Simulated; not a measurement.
## TiSi: moving Ti off its site

TiSi, Pnma, a = 6.452 Å, b = 3.622 Å, c = 4.964 Å. The structure is a Materials Project entry; whether it is the stable form wasn't checked. The program: PBEsol, PAW, 420 eV, Γ-centred 6×12×8 mesh on 8 atoms, Gaussian smearing 0.15 eV; no spin polarisation.

```xyz
8
Lattice="6.4518 0.0000 0.0000 0.0000 3.6224 0.0000 0.0000 0.0000 4.9638" Properties=species:S:1:pos:R:3 pbc="T T T"
Ti    4.3621    0.9056    1.8395
Ti    2.0897    2.7168    3.1243
Ti    5.3156    2.7168    4.3214
Ti    1.1362    0.9056    0.6424
Si    3.5106    0.9056    4.2372
Si    2.9412    2.7168    0.7266
Si    6.1672    2.7168    1.7553
Si    0.2847    0.9056    3.2085
```

Atom 1 (Ti) moves by x along the unit vector (0.000, 0.000, 1.000), with its periodic images; all else is held. y is the free energy of the cell over the start, F the force along the path summed over the moved atoms.

```
 x (Å) y (meV) F (eV/Å)
-0.100        ?         ?
-0.060     21.8      0.72
-0.020      2.6      0.25
 0.000      0.0      0.01
 0.040      9.3     -0.48
 0.080     38.3     -0.98
 0.100     60.4     -1.23
```

Q: Fit y = c2 x² + c3 x³ + c4 x⁴ to the energies of the other rows, give the force constant, and predict energy and force of the missing row.

A: Least squares on the rows shown. y = 5907 x² − 1064 x³ + 24160 x⁴. The force constant is 2 c2 = 11.8 eV/Å² (for all images moving together, not for a lone atom). The force −dy/dx at the missing row is 1.31 eV/Å (computed 1.18). At x = -0.100 the fit asked for gives 62.6 meV. The run gave 59.8 meV, so the fit is 2.8 meV too high, 4.6 % of the span of the series, against an rms of 0.1 meV on the fitted rows. The row lies outside the fitted range. With a term in x⁵ added, a fit to the same known rows predicts 63.7 meV, further off still.

Time and hardware: 7 of the runs behind this (PBEsol single point; inputs of 8 atoms) needed 21 to 73 s of wall time each (median 73 s), on 2 threads of Arm Neoverse N1 or Intel Xeon Platinum 8259CL (Skylake/Cascade Lake). Launch command: `dft run input.yaml --threads 2 --pin off --max-ram 5120MiB --backend cpu --events-out ev --progress --plain --runs-dir out`. The hosts were shared, and the program was a development build.
